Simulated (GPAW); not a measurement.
Runs of GPAW 26.7.0 on Te. It takes space group P3_121 (No. 152, trigonal). The conventional cell has a = 4.454 Å, b = 4.454 Å, c = 5.924 Å, α = 90.00°, β = 90.00°, γ = 120.00°. Te (site symmetry 2) is surrounded by 2 Te at 2.86 Å. 

| task | level | potentials or basis | cell | k mesh | cutoff (eV) | maxiter | optimizer | fmax | max steps | target pressure | other keys | gap on the mesh (eV) | pressure (GPa) |
| --- | --- | --- | --- | --- | --- | --- | --- | --- | --- | --- | --- | --- | --- |
| relaxation of cell and atoms | PBEsol | PAW data sets generated in the run's folder for this functional, pw | relaxed to 30 GPa | 5 × 5 × 4 | 600 | 150 | BFGS | 0.02 eV/Å | 60 | 30 GPa | - | none | 30.0 |
| relaxation of cell and atoms | PBEsol | PAW data sets generated in the run's folder for this functional, pw | relaxed to 5 GPa | 5 × 5 × 4 | 600 | 150 | BFGS | 0.02 eV/Å | 60 | 5 GPa | - | (a) | 5.0 |
| relaxation of cell and atoms | PBEsol | PAW data sets generated in the run's folder for this functional, pw | relaxed to 2 GPa | 5 × 5 × 4 | 600 | 150 | BFGS | 0.02 eV/Å | 60 | 2 GPa | - | 0.45 | 2.0 |
| relaxation of cell and atoms | PBEsol | PAW data sets generated in the run's folder for this functional, pw | relaxed | 5 × 5 × 4 | 600 | 150 | BFGS | 0.02 eV/Å | 60 | - | - | 0.46 | 0.0 |
| one-shot levels on a semilocal density | SCAN | GPAW PAW data sets (gpaw-data 1.2.1), pw | volume scaled by 0.96 | 4 × 4 × 3 | 450 | 80 | - | - | - | - | several, not listed | 0.87 | - |
| relaxation of cell and atoms | PBEsol | PAW data sets generated in the run's folder for this functional, pw | relaxed to 10 GPa | 5 × 5 × 4 | 600 | 150 | BFGS | 0.02 eV/Å | 60 | 10 GPa | - | none | 10.0 |
| relaxation of cell and atoms | PBEsol | PAW data sets generated in the run's folder for this functional, pw | relaxed to 20 GPa | 5 × 5 × 4 | 600 | 150 | BFGS | 0.02 eV/Å | 60 | 20 GPa | - | none | 20.0 |

Alike in all rows: no spin polarisation; smearing fermi-dirac 0.05 eV.

Q: Estimate the missing entries.

A: (a) 0.26.

Caveats: the real-space grid changes only in steps as the cell moves (some runs); spin-orbit coupling is left out, which moves the levels of the heavy elements (some runs); an odd mesh through Γ misses points on the zone boundary, where band edges often lie (some runs); energy and the plain gap are those of the semilocal run (some runs); the hybrids' values are one shot on its orbitals and mesh (some runs); the PAW data sets were made with another functional, which shifts forces and pressure a little (some runs).

A k mesh can miss the band edges, and the runs leave out spin-orbit coupling on Te.

A gap of «none» marks a metal or a gap under the smearing width.

Runs at the PBE level aren't shown here.

Run times: 7 timed runs behind this (inputs of 3 atoms) needed 3.6 to 8.4 min of wall time each (median 7 min), on one thread of AMD EPYC 7R13 (Zen 3) or Arm Neoverse V1. The hosts were shared with other jobs, which can slow a run.
